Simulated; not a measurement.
A plane-wave DFT run (scalar-relativistic PAW potentials unless the input names others): input and command.

```yaml
crystal:
  lattice:
    - [-3.3678627731, 3.3678627731, 2.4596185692]
    - [3.3678627731, -3.3678627731, 2.4596185692]
    - [3.3678627731, 3.3678627731, -2.4596185692]
  atoms:
    - { symbol: Co, position: [0.25, 0.25, 0.0] }
    - { symbol: Co, position: [0.75, 0.75, 0.0] }
    - { symbol: Sn, position: [0.6661601447, 0.1661601447, 0.8323202894] }
    - { symbol: Sn, position: [0.1661601447, 0.3338398553, 0.5] }
    - { symbol: Sn, position: [0.3338398553, 0.8338398553, 0.1676797106] }
    - { symbol: Sn, position: [0.8338398553, 0.6661601447, 0.5] }
basis:
  ecutwfc: 420
kpoints:
  mp_gri: { grid: [12, 12, 12] }
hamiltonian:
  xc: pbe
scf:
  occupations: { method: gaussian, width: 0.15 }
  max_iter: 50
output:
  forces: true
  eigenvalues: true
  stress: true
```

```bash
dft run input.yaml --threads 1 --pin off --max-ram 2560MiB --backend cpu --events-out ev --progress --plain --runs-dir out
```

Question: What is wrong with this input?

Answer: The program refuses it, because of a misspelt key (the key kpoints.mp_grid typed as mp_gri). With the key spelt rightly it is accepted.

Abridged log:
```
Error: YAML parse error: error: line 16 column 3: unknown field `mp_gri`, expected one of mp_grid, list, band_path, initial_grid, further_shifts
  --> <input>:16:3
   |
14 |   ecutwfc: 420
15 | kpoints:
16 |   mp_gri: { grid: [12, 12, 12] }
   |   ^ unknown field `mp_gri`, expected one of mp_grid, list, band_path, initial_grid, further_shifts
17 | hamiltonian:
18 |   xc: pbe
   |
```